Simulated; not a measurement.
# LuF3: the cell at several levels of theory

An exercise on one series of results from a longer session: the logs are not shown, and one member is left open.

Code: an electronic-structure code. PAW datasets, plane waves, zero pressure. The values are computed, spin-unpolarised, and not measurements.

## The system as given

This is the cell as the run starts from it, not yet at rest; its lengths are not the crystal's.

It is trigonal, P-3m1 (No. 164); a = 3.816 Å, c = 4.207 Å in the conventional setting, 13.26 Å³ an atom. Lu has 8 F at 2.10–2.25 Å; F has 3 Lu at 2.25 Å and 3 F at 2.39 Å; F has 2 Lu at 2.10 Å.

The structure in full:

```
Lu F
1.0
     3.81589    0.00000    0.00000
    -1.90794    3.30465    0.00000
     0.00000    0.00000    4.20719
Lu F
1 3
Direct
  0.00000 0.00000 0.50000
  0.33333 0.66667 0.60999
  0.66667 0.33333 0.39001
  0.00000 0.00000 0.00000
```

The first run:

input.yaml

```yaml
crystal:
  lattice:
    - [3.8158857359, 0.0, 0.0]
    - [-1.9079428679, 3.3046539852, 0.0]
    - [0.0, 0.0, 4.20718675]
  atoms:
    - { symbol: Lu, position: [0.0, 0.0, 0.5] }
    - { symbol: F, position: [0.33333333, 0.66666667, 0.60998933] }
    - { symbol: F, position: [0.66666667, 0.33333333, 0.39001067] }
    - { symbol: F, position: [0.0, 0.0, 0.0] }
kpoints:
  mp_grid: { grid: [12, 12, 6] }
hamiltonian:
  xc: pbe
scf:
  occupations: { method: fermi_dirac, width: 0.02 }
relax:
  f_tol: 0.005
  cell: {}
output:
  write_density: true
  write_potential: true
  elf: true
  volumetric_format: npy
```

The run is started by

```sh
> dft run input.yaml --threads 2 --pin off --max-ram 2211MiB --backend cpu --events-out ev --progress --plain --runs-dir out
```

Steps of the session up to this table: Relaxing with PBE; Relaxing with r2SCAN; Relaxing with PBEsol; Relaxation with LDA; HSE06: cell and atoms.

One table of the session follows, with a row left open; its other results are not shown here.

| level | a (Å) | c (Å) | volume (Å³/atom) |
| --- | --- | --- | --- |
| PBE | ? | ? | ? |
| r2SCAN | 3.866 | 4.268 | 13.809 |
| PBEsol | 3.864 | 4.261 | 13.772 |
| LDA | 3.799 | 4.211 | 13.160 |
| HSE06 | 3.894 | 4.284 | 14.066 |

**Question.** Estimate the row for PBE.

**Answer.** a (Å): 3.926; c (Å): 4.309; volume (Å³/atom): 14.380. In the column «a (Å)» it is the highest.

The first relaxation changed the volume by +8.4 % from the start. The volume runs from LDA (least) to PBE (most), a spread of 9.3 %, or 3.0 % in length if all axes shared it alike. The meshes differ: PBE 12×12×6, r2SCAN 12×12×6, PBEsol 12×12×6, LDA 12×12×6, HSE06 6×6×4.

Wall time of the runs with 4 atoms in the input: LDA relaxation, 28 s; PBEsol relaxation, 31 s; PBE relaxation, 37 s; r2SCAN relaxation, 42 s; HSE06 relaxation, 3.3 min. They ran on 2 threads of Arm Neoverse V2. Each time covers all that its run computed. The hosts were shared, and the program was a development build.
